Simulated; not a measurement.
Crystal: TiAu.

```
Au Ti
1.0
     2.98648    0.00000    0.00000
    -1.49324    2.58636    0.00000
     0.00000    0.00000    4.55402
Au Ti
1 1
Direct
  0.33333 0.66667 0.50000
  0.00000 0.00000 0.00000
```

Measurements of this composition are mostly on another form, of space group No. 51.

```yaml
Program: an electronic-structure code
Task: relaxation of cell and atoms
Functional: PBE0
Potentials_or_basis: built-in PAW
Cutoff: "420 eV (not typed: the program's choice for these potentials)"
k_mesh: 5 × 5 × 3
Occupations: fermi-dirac, width 0.05 eV
Spin: no spin polarisation
```

At the start: volume 17.59 Å³/atom.

Where does the relaxation end?

It ends after 5 steps and the volume is 17.02 Å³/atom (-3.2 %); space group P-6m2 (No. 187, to 0.05 Å).

Step by step:
```tsv
step	energy change (eV)	largest force (eV/Å)	volume (Å³)
1	0.0000	0.0000	35.18
2	-0.0190	0.0000	34.02
3	-0.0192	0.0000	34.02
4	-0.0192	0.0000	34.04
5	-0.0186	0.0000	34.04
```

Final structure:
```xyz
2
Lattice="2.9271 0.0000 0.0000 -1.4636 2.5350 0.0000 0.0000 0.0000 4.5880" Properties=species:S:1:pos:R:3 pbc="T T T"
Au    0.0000    1.6900    2.2940
Ti    0.0000    0.0000    0.0000
```

Caveat: the k mesh is coarse (spacing up to 0.49 Å⁻¹), so the values aren't converged, least of all with exact exchange; the plane-wave basis is chosen anew once the cell has moved, so the energies of steps on either side of that aren't comparable; the PAW data sets come from PBE, with cores solved anew for the run's functional, which leaves a small shift of forces and pressure.

The PBE0 cell relaxation behind this (2 atoms in its input) took 44 s of wall time on one NVIDIA H100 GPU, with 2 threads of AMD EPYC 7R13 (Zen 3). The host was shared, and the program was a development build.
